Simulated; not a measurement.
LiO under changes of volume

One of the cells (7.608 Å³/atom); the others are scaled copies at fixed shape and fractional positions:

```
O Li
1.0
     2.67161    0.00000    0.00000
     0.00000    2.67161    0.00000
     0.00000    0.00000    2.13188
O Li
1 1
Cartesian
  1.3358 1.3358 1.0659
  0.0000 0.0000 0.0000
```

The cell comes from a database or a generator and needn't be the stable form of this composition.

* Program: an electronic-structure code
* Functional: PBEsol
* Potentials or basis: all-electron LAPW, scalar-relativistic
* Cutoff: 300 eV (chosen from the basis error)
* Basis error allowed: 0.001 eV/atom
* k mesh: 10 × 10 × 12
* Occupations: fermi-dirac, width 0.05 eV
* Spin: no spin polarisation

```tsv
volume (Å³/atom)	energy over the lowest point (meV/atom)	pressure (GPa)
7.152	0.00	0.0
7.304	?	?
7.456	4.07	-4.0
7.608	8.78	-5.7
7.760	15.02	-7.2
7.912	22.63	-8.6
8.065	31.46	-9.8
```

Problem. What does the run at 7.304 Å³/atom give?

Solution. Energy over the lowest point 1.08 meV/atom; pressure -2.1 GPa.

Worked out: A Birch-Murnaghan fit of order 3 (a polynomial in V^(-2/3)) to the other rows has its minimum at 7.15 Å³/atom, just outside them, with B0 = V·E''(V) = 109 GPa and B' = 4.7 at fixed shape and positions, which overstates the stiffness. It gives 1.06 meV/atom at 7.304 Å³/atom, against the run's 1.08, and -dE/dV = -2.2 GPa, against -2.1.

Energies are extrapolated to zero smearing.

Caveats: an odd number of electrons without spin polarisation forces a metal; a magnetic or distorted state may lie lower.

The runs don't all hold the same shells in valence.

Run times: 7 timed runs behind this (PBEsol single point; inputs of 2 atoms) took 43 to 69 s of wall time each (median 48 s), on one thread of Intel Xeon at 2.5 GHz (Skylake/Cascade Lake). Launch command: `dft run input.yaml --threads 1 --pin off --max-ram 3072MiB --backend cpu --events-out ev --progress --plain --runs-dir out`. The hosts were shared with other jobs. The program was a development build.
